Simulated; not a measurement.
## LaMg₃: stiffness from a series of strains

```
CELL_PARAMETERS angstrom
0.00000 3.74650 3.74650
3.74650 0.00000 3.74650
3.74650 3.74650 0.00000
ATOMIC_POSITIONS crystal
La 0.00000 0.00000 0.00000
Mg 0.50000 0.50000 0.50000
Mg 0.25000 0.25000 0.25000
Mg 0.75000 0.75000 0.75000
```

Atom numbers follow the list: La1, Mg2, Mg3, Mg4.

The conventional cell has a = 7.493 Å, b = 7.493 Å, c = 7.493 Å, α = 90.00°, β = 90.00°, γ = 90.00°. Around La (atom 1) lie 8 Mg at 3.24 Å. Around Mg (atom 2) lie 8 Mg at 3.24 Å. Mg (atom 3) has 4 La at 3.24 Å and 4 Mg at 3.24 Å as nearest neighbours.

The cell is COD entry 1522791, as deposited and not checked against the literature; nothing was relaxed. It is an old determination, and later ones may differ.

No spin–orbit coupling, which matters for the heavy atoms here.

These are results of DFT, LDA, all-electron LAPW, scalar-relativistic, not measurements.

The runs use a Γ-centred 9×9×9 k mesh, Fermi–Dirac smearing of 0.03 eV, basis error target 0.5 meV/atom, no spin polarisation.

The strain is applied along the Cartesian axes of the cell as listed (the other components stay zero). Fractional coordinates are held (clamped ions).

σ is the change of stress from the unstrained cell, whose pressure is -2.36 GPa (positive in compression); in σ tension is positive, so slopes are stress–strain coefficients at that pressure. In a metal the k mesh adds noise.

Only quantities that a quadratic follows smoothly over the whole series are listed; rougher ones are left out.

```tsv
εxx = εyy	σzz (GPa)	σxx (GPa)
-0.0200	-1.04	-1.62
-0.0100	-0.50	-0.77
0.0000	0.00	0.00
0.0200	0.85	1.36
```

**Question.** Fit the series and read off the stiffness at zero strain.

**Answer.** Least-squares fits y = p0 + p1 x + p2 x² to the rows give σzz (GPa): p1 = 47.3, p2 = -230; σxx (GPa): p1 = 74.4, p2 = -330. So 2 C12 = 47 GPa and C11 + C12 = 74 GPa.

**Question.** One run, at εxx = εyy = 0.0100, is withheld. Predict its row.

**Answer.** The fits give 0.45, 0.71; the run gave 0.45, 0.71.

Cost: 5 timed runs behind this (inputs of 4 atoms) took 46 to 54 s of wall time each (median 47 s), on one thread of Arm Neoverse V1. Launch command: `dft run input.yaml --threads 1 --pin off --max-ram 4096MiB --backend cpu --events-out ev --progress --plain --runs-dir out`. The hosts were shared with other jobs. The program was a development build.
